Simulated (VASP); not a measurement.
Write the native input for VASP 6.6.1 that does the following.

```yaml
Task: single point
Functional: PBEsol
Potentials_or_basis: VASP PAW PBE potentials, release 64 (Ta_pv, Ru_pv)
Cutoff: 520 eV
k_mesh: 14 × 14 × 14
Occupations: gaussian, width 0.1 eV
Spin: no spin polarisation
Dipole_correction: no
Further_INCAR_settings: ALGO = Normal; EDIFF = 1e-07; NBANDS = 20
```

The structure of TaRu lies in POSCAR:

```
TaRu
1.0
    3.1398607171      0.0000000000      0.0000000000
    0.0000000000      3.1398607171      0.0000000000
    0.0000000000      0.0000000000      3.1398607171
Ta Ru
1 1
Direct
    0.5000000000      0.5000000000      0.5000000000
    0.0000000000      0.0000000000      0.0000000000
```

The cell isn't the ideal one: relaxed again under DFT PBEsol, scalar-relativistic, plane waves, PAW.

These files were run (other wordings do the same):

INCAR

```
SYSTEM = TaRu
PREC = Accurate ; ENCUT = 520
EDIFF = 1E-7 ; ISMEAR = 0
SIGMA = 0.1 ; LREAL = .False.
LASPH = .True. ; NELM = 80
ALGO = Normal ; ISIF = 2
LWAVE = .False. ; LCHARG = .False.
GGA = PS ; NBANDS = 20
```

KPOINTS

```
Automatic mesh
0
Gamma
  14 14 14
  0 0 0
```

Potentials or basis: VASP PAW PBE potentials, release 64 (Ta_pv, Ru_pv).

Command:

```bash
$ cat potpaw_PBE.64/Ta_pv/POTCAR potpaw_PBE.64/Ru_pv/POTCAR > POTCAR
$ mpirun -np 1 vasp_std > vasp.out
```

It gave:

The pressure is 0.1 GPa. The band gap on the k mesh is none (metal or under the smearing width).

Caveat: the PAW data sets were made with another functional, which shifts forces and pressure a little.

Run time: 24 s on 1 thread of Intel(R) Xeon(R) 6975P-C (Granite Rapids), with other jobs on the host, peak memory 0.18 GiB.
